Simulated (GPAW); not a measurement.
Here is a GPAW 26.7.0 calculation.

File run.py:

```python
import numpy as np
from ase.dft.bandgap import bandgap
from ase.io import read, write
from ase.units import GPa
from gpaw import GPAW, PW
from gpaw.spinorbit import soc_eigenstates

atoms = read('POSCAR')

calc = GPAW(mode=PW(800),
            xc='MGGA_X_R2SCAN+MGGA_C_R2SCAN',
            kpts={'size': (6, 6, 6), 'gamma': True},
            occupations={'name': 'fermi-dirac', 'width': 0.05},
            nbands=21,
            convergence={'density': 1e-05, 'energy': 1e-05},
            maxiter=150,
            txt='gpaw.txt')
atoms.calc = calc
energy = atoms.get_potential_energy()
forces = atoms.get_forces()
stress = atoms.get_stress()
calc.write('gs.gpw')
write('result.traj', atoms)
print(f'Energy: {energy:.6f} eV')
print('Forces (eV/A):')
print(forces.round(4))
print('Stress (GPa):', (stress / GPa).round(3))
print('Fermi level:', round(calc.get_fermi_level(), 4), 'eV')
print(f'Gap: {bandgap(calc)[0]:.4f} eV, direct: {bandgap(calc, direct=True)[0]:.4f} eV')

path = atoms.cell.bandpath('GXWKGLUWLK,UX', npoints=80, eps=1e-4)
bs_calc = calc.fixed_density(kpts=path, symmetry='off', nbands=34,
                             convergence={'bands': 'CBM+6.0', 'eigenstates': 1e-6}, txt='bands.txt')
bs = bs_calc.band_structure()
bs.write('bs.json')
print(f'Gap on the path: {bandgap(bs_calc)[0]:.4f} eV')

soc = soc_eigenstates(bs_calc, theta=90, phi=45, ignore_xc_potential=True)
np.savetxt('soc_bands.dat', soc.eigenvalues(), fmt='%.4f')
mesh = soc_eigenstates('gs.gpw', theta=90, phi=45, ignore_xc_potential=True)
np.savetxt('soc_mesh.dat', mesh.eigenvalues(), fmt='%.4f')
print('Fermi level with spin-orbit coupling:', round(mesh.fermi_level, 4), 'eV')
```

POSCAR

```
LaS
1.0
    0.0000000000      2.9270000000      2.9270000000
    2.9270000000      0.0000000000      2.9270000000
    2.9270000000      2.9270000000      0.0000000000
La S
1 1
Direct
    0.0000000000      0.0000000000      0.0000000000
    0.5000000000      0.5000000000      0.5000000000
```

Potentials or basis: GPAW PAW data sets (gpaw-data 1.2.1), pw.

The run is started by

```sh
$ OMP_NUM_THREADS=1 python run.py
```

**Question.** Predict the band gap along the path.

**Answer.** None (metal or under the smearing width).

**Question.** Predict the pressure.

**Answer.** 1.6 GPa.

Levels at the corners of the path, in eV from the Fermi level:
| point | band 13 | band 14 | band 15 | band 16 | band 17 | band 18 | band 19 | band 20 | band 21 | band 22 |
| --- | --- | --- | --- | --- | --- | --- | --- | --- | --- | --- |
| Γ | -3.76 | -3.76 | -3.76 | -3.76 | 0.00 | 0.00 | 0.00 | 0.00 | 0.10 | 0.10 |
| X | -3.89 | -3.89 | -3.74 | -3.74 | -2.06 | -2.06 | 1.73 | 1.73 | 1.75 | 1.75 |
| W | -4.41 | -4.41 | -4.16 | -4.16 | 0.36 | 0.36 | 0.39 | 0.39 | 1.76 | 1.76 |
| K | -4.59 | -4.59 | -4.28 | -4.28 | -0.65 | -0.65 | 1.50 | 1.50 | 1.64 | 1.64 |
| Γ | -3.76 | -3.76 | -3.76 | -3.76 | 0.00 | 0.00 | 0.00 | 0.00 | 0.10 | 0.10 |
| L | -5.34 | -5.34 | -5.32 | -5.32 | 1.16 | 1.16 | 1.55 | 1.55 | 1.57 | 1.57 |
| U | -4.59 | -4.59 | -4.28 | -4.28 | -0.65 | -0.65 | 1.50 | 1.50 | 1.64 | 1.64 |
| W | -4.41 | -4.41 | -4.16 | -4.16 | 0.36 | 0.36 | 0.39 | 0.39 | 1.76 | 1.76 |
| L | -5.34 | -5.34 | -5.32 | -5.32 | 1.16 | 1.16 | 1.55 | 1.55 | 1.57 | 1.57 |
| K | -4.59 | -4.59 | -4.28 | -4.28 | -0.65 | -0.65 | 1.50 | 1.50 | 1.64 | 1.64 |
| U | -4.59 | -4.59 | -4.28 | -4.28 | -0.65 | -0.65 | 1.50 | 1.50 | 1.64 | 1.64 |
| X | -3.89 | -3.89 | -3.74 | -3.74 | -2.06 | -2.06 | 1.73 | 1.73 | 1.75 | 1.75 |

Caveat: one-centre terms of the f shell are cut off; spin-orbit coupling was added after a scalar SCF, so levels and gaps hold it while energy, forces, pressure and moments don't; this program's spin-orbit splittings come out too wide for heavy elements; the PAW data sets were made with another functional, which shifts forces and pressure a little.

Run time: a run of the r2SCAN band structure behind this (2 atoms in its input) needed 6.5 min of wall time on one thread of Arm Neoverse V1. The host was shared with other jobs.
